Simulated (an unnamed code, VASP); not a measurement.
## AlGaN2: VASP beside the unnamed code

INCAR

```
PREC = Accurate
ENCUT = 600
EDIFF = 1E-7
ISMEAR = 0
SIGMA = 0.02
LREAL = False
LASPH = True
NELM = 100
ALGO = Normal
ISIF = 3
LWAVE = False
LCHARG = False
GGA = PE
IBRION = 2
NSW = 100
EDIFFG = -0.005
```

KPOINTS

```
regular mesh
0
Gamma
  9 9 6
```

File POSCAR:

```
AlGaN2
1.0
    3.1452826441      0.0000000000      0.0000000000
   -1.5726413220      2.7238946718      0.0000000000
    0.0000000000      0.0000000000      5.0968937300
Al Ga N
1 1 2
Direct
    0.0000000000      0.0000000000      0.9992637700
    0.6666666700      0.3333333300      0.4971742100
    0.6666666700      0.3333333300      0.1118036400
    0.0000000000      0.0000000000      0.6281583900
```

Input for the unnamed code:

```yaml
crystal:
  lattice:
    - [3.1452826441, 0.0, 0.0]
    - [-1.572641322, 2.7238946718, 0.0]
    - [0.0, 0.0, 5.09689373]
  atoms:
    - { symbol: Al, position: [0.0, 0.0, 0.99926377] }
    - { symbol: Ga, position: [0.66666667, 0.33333333, 0.49717421] }
    - { symbol: "N", position: [0.66666667, 0.33333333, 0.11180364] }
    - { symbol: "N", position: [0.0, 0.0, 0.62815839] }
basis:
  ecutwfc: 420
kpoints:
  mp_grid: { grid: [9, 9, 6] }
hamiltonian:
  xc: pbe
scf:
  occupations: { method: gaussian, width: 0.02 }
output:
  forces: true
  stress: true
  eigenvalues: true
relax:
  adjacent_minimum: "off"
  f_tol: 0.005
  max_steps: 80
  cell: { stress_tol: 0.05 }
```

The cell comes from a database or a generator and needn't be the stable form of this composition.

Alike in both runs: task relaxation of cell and atoms; functional PBE; k mesh 9 × 9 × 6; occupations gaussian, width 0.02 eV; no spin polarisation.

|  | VASP | unnamed code |
| --- | --- | --- |
| version | VASP 6.6.1 | unnamed code |
| potentials or method | VASP PAW PBE potentials, release 64 (Al, Ga_d, N) | scalar-relativistic, plane waves, PAW |
| plane-wave cutoff (eV) | 600 | 420 |
| valence electrons in the cell | 26 | 26 |

VASP gave:

```
gap on the k mesh at the Fermi level, each at its own relaxed structure (eV) : 2.70
relaxed volume (Å³/atom)                                                     : 11.19
relaxed cell length with the largest relative difference (Å)                 : 3.171
energy change over the relaxation (meV/atom)                                 : -4
```

Task: Which values does the unnamed code return?

Result: gap on the k mesh at the Fermi level, each at its own relaxed structure (eV): 2.69; relaxed volume (Å³/atom): 11.20; relaxed cell length with the largest relative difference (Å): 3.172; energy change over the relaxation (meV/atom): -4.

A hybrid or GW would open this gap; PBE tends to underestimate it.
